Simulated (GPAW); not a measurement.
A run of GPAW 26.7.0 is set up as follows.

File run.py:

```python
from ase import Atoms
from ase.filters import FrechetCellFilter
from ase.io import write
from ase.optimize import BFGS
from gpaw import GPAW, PW, setup_paths

setup_paths.insert(0, '.')

atoms = Atoms(['Cu'],
              cell=[[0.0, 1.8075, 1.8075],
                    [1.8075, 0.0, 1.8075],
                    [1.8075, 1.8075, 0.0]],
              scaled_positions=[[0.0, 0.0, 0.0]],
              pbc=True)

calc = GPAW(mode=PW(600),
            xc='PBEsol',
            kpts={'size': (13, 13, 13), 'gamma': True},
            occupations={'name': 'fermi-dirac', 'width': 0.05},
            nbands=14,
            convergence={'density': 1e-05, 'forces': 0.0001},
            maxiter=150,
            txt='gpaw.txt')
atoms.calc = calc
opt = BFGS(FrechetCellFilter(atoms), trajectory='relax.traj', logfile='-')
done = opt.run(fmax=0.02, steps=60)
calc.write('gs.gpw')
write('result.traj', atoms)
print('Converged:', done)
print('Cell:', atoms.cell.cellpar().round(4))
print('Volume:', round(atoms.get_volume(), 4))
print(atoms.get_scaled_positions().round(5))
```

Potentials or basis: PAW data sets generated in the run's folder for this functional, pw.

Command:

```console
$ gpaw-setup -f PBEsol Cu
$ OMP_NUM_THREADS=1 python run.py
```

**Question.** Predict the space group after relaxing (to 0.05 Å).

**Answer.** Fm-3m (No. 225).

**Question.** Predict the relaxed cell.

**Answer.** a = 2.529 Å, b = 2.529 Å, c = 2.529 Å, α = 60.00°, β = 60.00°, γ = 60.00°.

Final structure:
```xyz
1
Lattice="0.0000 1.7883 1.7883 1.7883 0.0000 1.7883 1.7883 1.7883 0.0000" Properties=species:S:1:pos:R:3 pbc="T T T"
Cu    0.0000    0.0000    0.0000
```

Caveat: the real-space grid changes only in steps as the cell moves.

Timing: the PBEsol cell relaxation behind this took 32 s on one thread of Arm Neoverse V1. The host was shared with other jobs, which can slow a run.
